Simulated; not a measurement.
## Two states of EuAg

```
Eu Ag
1.0
     8.09889    0.00000    0.00000
     0.00000    4.80069    0.00000
     0.00000    0.00000    6.30619
Eu Ag
4 4
Cartesian
  1.4497 1.2002 0.8513
  2.5997 3.6005 4.0044
  5.4991 1.2002 2.3018
  6.6492 3.6005 5.4549
  0.4535 1.2002 3.9098
  3.5959 3.6005 0.7567
  4.5030 1.2002 5.5494
  7.6454 3.6005 2.3964
```

Method: PBE; PAW, plane waves to 420 eV, 3×5×4 Γ-centred mesh, fermi-dirac occupations (width 0.1 eV), atoms fixed.

State A: Eu1 up, Eu2 down, Eu3 up, Eu4 down (collinear spin). State B: Eu1 up, Eu2 up, Eu3 up, Eu4 up (collinear spin).

Task: Which state is lower, and how do they differ?

Result: State B is lower by 9.6 meV an atom at zero smearing; in free energy at this smearing B lies -8.4 meV an atom from A. So small a gap isn't resolved on this mesh where a state is a metal.

| state | free energy (meV/atom) | largest moment in a small sphere (μB) | net moment (μB/cell) | gap on mesh (eV) | pressure (GPa) | largest force (eV/Å) |
| --- | --- | --- | --- | --- | --- | --- |
| A | 8.4 | 6.80 | 0.00 | metal | -1.2 | 0.35 |
| B | 0.0 | 6.83 | 28.74 | metal | -1.3 | 0.34 |

Origin: a database entry at a rescaled volume. Caveats: f shells without a U or exact exchange are poorly placed.

Of two timed runs behind this (inputs of 8 atoms), the shorter needed 3.6 min of wall time and the longer 5 min, on one thread (processor not recorded). The program was a development build.
